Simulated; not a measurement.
## Does relaxation matter for the field gradients of CaF2 with Cs replacing Ca?

Start: a supercell of CaF2 (fluorite type, Fm-3m) built from a computed structure from the Materials Project (it need not be an observed phase), with all atoms left at the host's positions.

Space group Fm-3m (No. 225); a = 11.0321 Å.

```
site  Wyckoff  site symmetry       x       y       z
  Cs       4a           m-3m  0.0000  0.0000  0.0000
 Ca2      24d           m.mm  0.2500  0.2500  0.0000
 Ca8       4b           m-3m  0.5000  0.5000  0.5000
  F9      32f            .3m  0.3750  0.3750  0.3750
 F12      32f            .3m  0.8750  0.6250  0.6250
```

One atom of each set is listed; the run and its k-mesh use a cell of 24 atoms with edges of 7.80, 7.80, 7.80 Å.

Computed with an electronic-structure code: DFT, PBE, plane waves and PAW, scalar-relativistic, 420 eV cutoff, Γ-centred 3×3×3 k-points, Fermi–Dirac smearing 0.01 eV, cell charge -1.

The largest force at the start is 3.4 eV/Å. Relaxing the ions at fixed cell moves them by 0.307 Å at most (atom 16, F) and 0.183 Å rms. End positions:

Cs (0.0000, 0.0000, 0.0000)
Ca2 (0.2500, 0.2500, 0.0000)
Ca8 (0.5000, 0.5000, 0.5000)
F9 (0.3789, 0.3789, 0.3789)
F12 (0.8589, 0.6411, 0.6411)

```tsv
site	moved (Å)	first shell before	first shell after	V_zz before (10²¹ V/m²)	η before
Cs	0.000	8 F at 2.39 Å	8 F at 2.70 Å	0.00	–
Ca2	0.000	8 F at 2.39 Å	8 F at 2.30–2.41 Å	0.71	0.47
F9	0.074	4 Ca at 2.39 Å	4 Ca at 2.31–2.41 Å	0.069	0.00
F12	0.307	3 Ca at 2.39 Å, 1 Cs at 2.39 Å	3 Ca at 2.30 Å, 1 Cs at 2.70 Å	-3.60	0.00
```

Question: How do the gradients change?

Answer: 

```tsv
site	V_zz after	η after	change of V_zz
Cs	0.00	–	0.00
Ca2	-2.13	0.32	–
F9	-1.18	0.00	-1.25
F12	-2.56	0.00	+1.04
```

The largest change of V_zz along a kept axis is on F9, from 0.069 to -1.18. The whole tensor moves most on Ca2, by 1.94 along its most changed direction. In per cent, |V_zz| changes by -29 on F (all sites that start above 0.5, bar those whose gradient vanishes or changes sign or whose main axis turns by over 40°). V_zz changes sign on F9 (same axis). On Ca2 the largest principal value lies along another axis in the second run, so the two V_zz can't be compared directly. Other sites without a gradient aren't listed.

The defect repeats with the cell of 24 atoms, so it feels its images: sites between two images don't show the values beside a lone defect, and zeros or small values of η there can come from the images' arrangement. A uniform background compensates the cell's charge. Without spin–orbit coupling (the program notes it for Cs) the gradients can shift by some per cent, and by up to a factor of two, as the program warns.
Before: The cell keeps the host's lattice, where the PBE pressure is 6 GPa (in a charged cell this depends on the convention for the mean potential). The neighbours have not yet relaxed around the defect (largest force 3.4 eV/Å), so the values at and beside it are those of a strained start, not of the defect in a real crystal.
After: The relaxation keeps the site symmetry m-3m of the start, so the impurity can't leave its site; a start off the site could end lower.

Of two timed runs behind this (inputs of 24 atoms), the shorter needed 23 s of wall time and the longer 53 s, on one thread of Arm Neoverse V1. Launch command: `dft run input.yaml --threads 1 --pin off --max-ram 2560MiB --backend cpu --events-out ev --progress --plain --runs-dir out`. The machines were shared with other jobs. The program was a development build.
